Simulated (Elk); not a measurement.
# CsI: Fourier components of the all-electron density

```
CELL_PARAMETERS angstrom
4.66521 0.00000 0.00000
0.00000 4.66521 0.00000
0.00000 0.00000 4.66521
ATOMIC_POSITIONS crystal
Cs 0.00000 0.00000 0.00000
I 0.50000 0.50000 0.50000
```

Atom numbers follow the list: Cs1, I2.

The cell is the one relaxed in the Materials Project (mp-1056920), not relaxed further here; entries there can be hypothetical.

Spin–orbit coupling is left out, though it moves levels of the heavy atoms by tenths of an eV or more.

All numbers below come from DFT, PBE, all-electron APW+lo, Dirac cores, scalar-relativistic bands (Elk 11.2.3 with local patches).

Settings: a Γ-centred 5×5×5 k mesh, Fermi–Dirac smearing of 0.0272 eV, R·Kmax = 8 on the mean sphere radius, lmax = 10, no spin polarisation; Elk's stock basis has no local orbital for empty d or f shells, so empty levels can lie too high; no run of a second program bears this one out, and levels, gaps and moments can depend on Elk's basis and start.

|F| is in electrons for the cell listed above (2 atoms), for atoms at rest (no thermal factor, no anomalous dispersion); h k l refer to that cell's reciprocal vectors, one member of each set of equal d and |F|.

Task: List the first reflections with d and |F|.

Result: 
```csv
h k l,count,d (Å),sin θ/λ (1/Å),F modulus (e)
0 0 1,6,4.6652,0.107,1.28
0 1 -1,12,3.2988,0.152,92.91
1 1 1,8,2.6935,0.186,1.64
0 0 2,6,2.3326,0.214,84.34
1 2 0,24,2.0863,0.240,1.49
2 -1 -1,24,1.9046,0.263,78.59
2 -2 0,12,1.6494,0.303,74.25
2 -1 2,24,1.5551,0.322,1.21
3 0 0,6,1.5551,0.322,1.22
0 3 -1,24,1.4753,0.339,70.73
3 -1 1,24,1.4066,0.355,1.17
2 2 2,8,1.3467,0.371,67.79
0 3 -2,24,1.2939,0.386,1.16
3 -1 -2,48,1.2468,0.401,65.22
4 0 0,6,1.1663,0.429,62.95
1 0 -4,24,1.1315,0.442,1.20
2 -3 -2,24,1.1315,0.442,1.19
0 3 -3,36,1.0996,0.455,60.90
1 -3 -3,24,1.0703,0.467,1.21
4 0 -2,24,1.0432,0.479,59.04
```

Task: What is F(000)?

Result: The number of electrons in the cell, 108.

Timing: the Elk run behind this (2 atoms in its input) needed 34 s on one thread (processor not recorded).
